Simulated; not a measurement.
# TeRh (P6_3/mmc)

Theory: DFT PBEsol, scalar-relativistic, plane waves, PAW.

Cutoff 420 eV; k points 12×12×8 on the computed 4-atom cell (Γ-centred); Gaussian smearing, width 0.10 eV; no spin polarisation.

The structure is relaxed at this level of theory with its symmetry kept. Whether it is the stable form of this composition wasn't checked.

```
Te Rh
1.0
     4.00692    0.00000    0.00000
    -2.00346    3.47009    0.00000
     0.00000    0.00000    5.60367
Te Rh
2 2
Direct
  0.33333 0.66667 0.25000
  0.66667 0.33333 0.75000
  0.00000 0.00000 0.00000
  0.00000 0.00000 0.50000
```

- Space group: P6_3/mmc (No. 194)
- Volume per atom: 19.48 Å³
- Formation energy from the elements' standard states (uncorrected): -0.322 eV/atom
- Kohn–Sham band gap: none (metal)
- Density of states at the Fermi level: 2.37 states/eV per cell
- Löwdin character within 0.5 eV of the Fermi level: Rh 4d 56 %, Te 5p 32 %
- Bulk modulus: 145 GPa
- Its pressure derivative: 5.0
- Bader charges (e): Te (2 in the cell) 0.27, Rh (2 in the cell) -0.27

Spin-orbit coupling is left out, which matters for the bands of heavy elements.

Cost: 6 runs of about 5.2 core-minutes in all, on Arm Neoverse V1 (shared hosts).